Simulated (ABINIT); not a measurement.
AlP:

```
P Al
1.0
     0.00000    2.72550    2.72550
     2.72550    0.00000    2.72550
     2.72550    2.72550    0.00000
P Al
1 1
Direct
  0.75000 0.75000 0.75000
  0.00000 0.00000 0.00000
```

Base run:

```yaml
Program: ABINIT 10.8.3 (patched build)
Functional: HSE06
Potentials_or_basis: SPMS NC PBE v1.0
Cutoff: 381 eV
k_mesh: 6 × 6 × 6
Occupations: fermi-dirac, width 0.05 eV
Spin: no spin polarisation
```

Its results: band gap on the k mesh 1.76 eV, indirect (least direct gap 3.56 eV).

**Question.** After a change of settings the same cell gave: band gap on the k mesh 3.23 eV, indirect (least direct gap 5.52 eV). Which change was it?
A. occupations from fermi-dirac, width 0.05 eV to fixed
B. share of exact exchange from 0.05 to 0.25
C. share of exact exchange from 0.05 to 0.5
D. share of exact exchange from 0.05 to 0.15

**Answer.** C.

Caveats: exact exchange is summed on a coarse mesh, which widens gaps by tenths of an eV; Libxc's HSE differs a little from that of other programs.

Wall-clock times with 2 atoms in the input, where recorded: PBE single point, 1.9 s on 8 MPI ranks of AMD EPYC 7R43 (Zen 3); HSE06 single point (5 runs), 33 s to 2.2 min each on 4 MPI ranks of Arm Neoverse V2. Each time covers all that its run computed. The hosts were shared with other jobs, which can slow a run.
